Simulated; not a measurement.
SnPt:

```
CELL_PARAMETERS angstrom
4.10140 0.00000 0.00000
-2.05070 3.55192 0.00000
0.00000 0.00000 5.44050
ATOMIC_POSITIONS crystal
Pt 0.00000 0.00000 0.50000
Pt 0.00000 0.00000 0.00000
Sn 0.66667 0.33333 0.75000
Sn 0.33333 0.66667 0.25000
```

| Quantity | Value |
| --- | --- |
| Program | unnamed code |
| Task | relaxation of cell and atoms |
| Functional | revPBE |
| Potentials or basis | built-in PAW |
| Cutoff | 420 eV (not typed: the program's choice for these potentials) |
| k mesh | 8 × 8 × 5 |
| Occupations | fermi-dirac, width 0.05 eV |
| Spin | no spin polarisation |

At the start: volume 19.81 Å³/atom.

Question: How do energy, volume and symmetry change on relaxing?

Answer: It ends after 6 steps and the volume is 21.20 Å³/atom (+7.0 %); space group P6_3/mmc (No. 194, to 0.05 Å).

Step by step:
```csv
step,energy change (eV),largest force (eV/Å),volume (Å³)
1,0.0000,0.0000,79.26
2,0.0008,0.0000,91.01
3,-0.1483,0.0000,85.71
4,-0.1524,0.0000,84.82
5,-0.1524,0.0000,84.80
6,-0.1555,0.0000,84.80
```

Final structure:
```
CELL_PARAMETERS angstrom
4.20560 0.00000 0.00000
-2.10280 3.64216 0.00000
0.00000 0.00000 5.53632
ATOMIC_POSITIONS crystal
Pt 0.00000 0.00000 0.50000
Pt 0.00000 0.00000 0.00000
Sn 0.66667 0.33333 0.75000
Sn 0.33333 0.66667 0.25000
```

Caveat: the plane-wave basis is chosen anew once the cell has moved, so the energies of steps on either side of that aren't comparable; the PAW data sets come from PBE, with cores solved anew for the run's functional, which leaves a small shift of forces and pressure.

Cost: a run of the revPBE cell relaxation behind this (4 atoms in its input) needed 21 s of wall time on one thread of Intel Xeon at 2.3 GHz, with a peak memory of 0.43 GiB. Command: `dft run input.yaml --threads 1 --pin off --max-ram 3584MiB --backend cpu --events-out ev --progress --plain --runs-dir out`. The host was shared, and the program was a development build.
